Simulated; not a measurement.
K2SnCl6: field gradients at two levels of theory

Cell: a Materials Project structure (computed, not necessarily an observed phase), taken as it stands.

Space group P2_1/c (No. 14); a = 7.1026, b = 7.1793, c = 12.2564 Å, β = 125.09°.

| site | Wyckoff | site symmetry | x | y | z |
| --- | --- | --- | --- | --- | --- |
| K | 4e | 1 | 0.7385 | 0.4522 | 0.7492 |
| Sn | 2a | -1 | 0.0000 | 0.5000 | 0.5000 |
| Cl7 | 4e | 1 | 0.7748 | 0.7233 | 0.9737 |
| Cl8 | 4e | 1 | 0.6924 | 0.2001 | 0.9687 |
| Cl13 | 4e | 1 | 0.8169 | 0.0036 | 0.7595 |

One atom of each set is listed.

First run. Level of theory: DFT, PBE, plane waves and PAW, scalar-relativistic, 420 eV cutoff, Γ-centred 5×4×3 k-points, Fermi–Dirac smearing 0.02 eV.

```csv
site,V_zz (10²¹ V/m²),η
K,0.56,0.73
Sn,-0.72,0.09
Cl7,16.75,0.07
Cl8,16.57,0.06
Cl13,16.93,0.03
```

Second run. The same atoms and settings, except that the functional is r2SCAN and the cutoff is 500 eV.

Problem. What does the second run give?

Solution. 

| site | V_zz | η | change of V_zz |
| --- | --- | --- | --- |
| K | 0.61 | 0.72 | +0.05 |
| Sn | -0.73 | 0.07 | -0.01 |
| Cl7 | 16.19 | 0.07 | -0.56 |
| Cl8 | 16.03 | 0.06 | -0.54 |
| Cl13 | 16.36 | 0.03 | -0.57 |

The largest change of V_zz is on Cl13, from 16.93 to 16.36. In per cent, |V_zz| changes by +8 on K, +2 on Sn, -3 on Cl (all sites that start above 0.5). Isomer shifts (Sn against SnO₂, from the density at the nucleus and a line fitted to measured compounds for each functional; the lines scatter by about 0.1 mm/s, so smaller changes between functionals mean little): Sn 0.64 → 0.64 mm/s.

Without spin–orbit coupling (the program notes it for Sn) the gradients can shift by some per cent, and by up to a factor of two, as the program warns.
For the second run: With these PAW files V_zz is typically within 2 to 3 % of all-electron values, but misses above 10 % occur on Sn.

Cost: of two timed runs behind this (inputs of 18 atoms), the shorter needed 82 s of wall time and the longer 3.1 min, on one thread of Arm Neoverse V2. Launch command: `dft run input.yaml --threads 1 --pin off --max-ram 2560MiB --backend cpu --events-out ev --progress --plain --runs-dir out`. The hosts were shared with other jobs. The program was a development build.
